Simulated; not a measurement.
**An input for MnO₂**

We look at MnO₂: a measured crystal structure (space group P4_2/mnm), with 6 atoms per cell. Source: COD entry 1514110; the sample's temperature and pressure aren't taken into account, and it need not be the stable phase.

Computed with a development build ahead of 0.2.0, DFT, PBE, PAW, plane waves, scalar-relativistic.

```yaml
crystal:
  lattice:
    - [4.4, 0.0, 0.0]
    - [0.0, 4.4, 0.0]
    - [0.0, 0.0, 2.87]
  atoms:
    - { symbol: Mn, position: [0.0, 0.0, 0.0], spin: 4.5 }
    - { symbol: Mn, position: [0.5, 0.5, 0.5], spin: 4.5 }
    - { symbol: O, position: [0.303, 0.303, 0.0] }
    - { symbol: O, position: [0.197, 0.803, 0.5] }
    - { symbol: O, position: [0.697, 0.697, 0.0] }
    - { symbol: O, position: [0.803, 0.197, 0.5] }
magnetization:
  spin_polarized: true
hamiltonian:
  xc: pbe
  pseudopotentials: { kind: paw }
basis:
  ecutwfc: 420
kpoints:
  mp_grid: { grid: [5, 5, 7] }
scf:
  occupations: { method: gaussian, width: 0.05 }
  lower_state_search: "off"
  n_extra_bands: 1
  max_iter: 70
output:
  forces: true
  stress: true
```

A semilocal functional without U tends to delocalise d and f electrons, and can give a metal where the real compound is an insulator. Only one magnetic start was run, with no search, so the state need not be the lowest.

Launched as:
```sh
dft run input.yaml --threads 2 --pin off --max-ram 5120MiB --backend cpu --events-out ev --progress --plain --runs-dir out
```

Machine: 2 threads of Arm Neoverse V1, on a shared host.

**Question.** Does the program run this input?

**Answer.** No, it refuses it: inconsistent input (scf.n_extra_bands): n_bands = 28 cannot host the net starting moment |Σ_I m_I| = 9.0000 μB: with N_el = 54 the majority spin channel must hold (N_el + |M|)/2 = 31.5000 electrons at no more than one per band — at least 32 bands (28 bands cap the reachable moment at 2·n_bands − N_el = 2.0000 μB) [...]

**Question.** What has to change?

**Answer.** The setting at fault is “1 band beyond the filled ones”: with Gaussian smearing of 0.05 eV and the automatic number of bands the same cell converges in 12 iterations, ferromagnetic, site moments Mn1 2.38, Mn2 2.38 μB, total 6.00 μB per cell, no gap on the k-mesh. Changes that cure it: 12 bands beyond the filled ones (12 iterations).
